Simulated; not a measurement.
Method: DFT PBE, scalar-relativistic, plane waves, PAW.

Settings: cutoff 420 eV, Γ-centred mesh 9×9×9 on the computed 3-atom cell, Gaussian smearing of 0.02 eV; no spin polarisation.

```
CELL_PARAMETERS angstrom
1.85994 1.08086 5.85388
-1.98643 1.09835 5.89241
-0.04809 -2.26981 5.89046
ATOMIC_POSITIONS crystal
Cd 0.00000 0.00000 0.00000
Cl 0.73999 0.75865 0.74084
Cl 0.26001 0.24135 0.25916
```

Task: Is this geometry at equilibrium? Which atom feels the largest force?

Result: It isn't. Atom 2 (Cl) feels (0.15, -0.01, 0.22) eV/Å, 0.270 eV/Å in size, and symmetry-related atoms feel the same size.

Task: Give all forces and the stress.

Result:
| atom | Fx | Fy | Fz |
| --- | --- | --- | --- |
| Cd1 | 0.000 | 0.000 | 0.000 |
| Cl2 | 0.150 | -0.005 | 0.225 |
| Cl3 | -0.150 | 0.005 | -0.225 |
Stress (GPa, compression positive):
```
2.50 0.31 0.87
0.31 2.25 0.00
0.87 0.00 2.55
```

 The cell holds layers, and where no dispersion correction was added their binding is poorly described.

Timing: the PBE single point behind this (3 atoms in its input) took 51 s on one thread (processor not recorded). Command: `dft run input.yaml --threads 1 --pin off --max-ram 1331MiB --backend cpu --events-out ev --progress --plain --runs-dir out`. The program was a development build.
